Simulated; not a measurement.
Bulk crystal (TaRu) after relaxation:

```
Ta Ru
1.0
     3.02346    0.00000    0.00000
     0.00000    3.02346    0.00000
     0.00000    0.00000    3.38723
Ta Ru
1 1
Direct
  0.50000 0.50000 0.50000
  0.00000 0.00000 0.00000
```

Miller indices refer to the conventional cell of P4/mmm (No. 123), a = 3.023 Å, b = 3.023 Å, c = 3.387 Å, α = 90.00°, β = 90.00°, γ = 90.00°.

Consider the (101) slab of 5 planes, 9.0 Å thick with 15 Å of vacuum as cut; outer planes TaRu (top) and TaRu (bottom), all atoms relaxed.

Level of theory: DFT PBEsol, scalar-relativistic, plane waves, PAW. Settings: cutoff 420 eV, Γ-centred mesh 11×8×1 on the computed 10-atom cell, Gaussian smearing of 0.10 eV; no spin polarisation. A dipole correction removes the field between periodic images along c.

The work function read from the bulk's Fermi level differs by 0.19 eV, so the slab's middle doesn't match the bulk reference (too thin, or relaxed to another structure or magnetic state).

Question: Give the surface energy (mean of both faces).

Answer: 2.24 J/m².

Question: Give the work function.

Answer: 4.63 eV.

Question: The top two planes lie 2.256 Å apart in the bulk. How does relaxation change this?

Answer: The spacing becomes 2.153 Å (-4.5 %), and the top plane rumples by 0.190 Å.

Spin-orbit coupling is left out, which matters for the bands of heavy elements.

Wall times, where recorded: PBEsol cell relaxation (2 atoms), 78 s on one thread of Arm Neoverse N1; PBEsol single point (2 runs, 2 to 10 atoms), 31 s to 5.3 min each on one thread of Intel Xeon at 2.5 GHz (Skylake/Cascade Lake); PBEsol relaxation (10 atoms), 57 min on one thread of Intel Xeon at 2.5 GHz (Skylake/Cascade Lake). Each time covers all that its run computed. The hosts were shared, so the times are rough. The program was a development build.
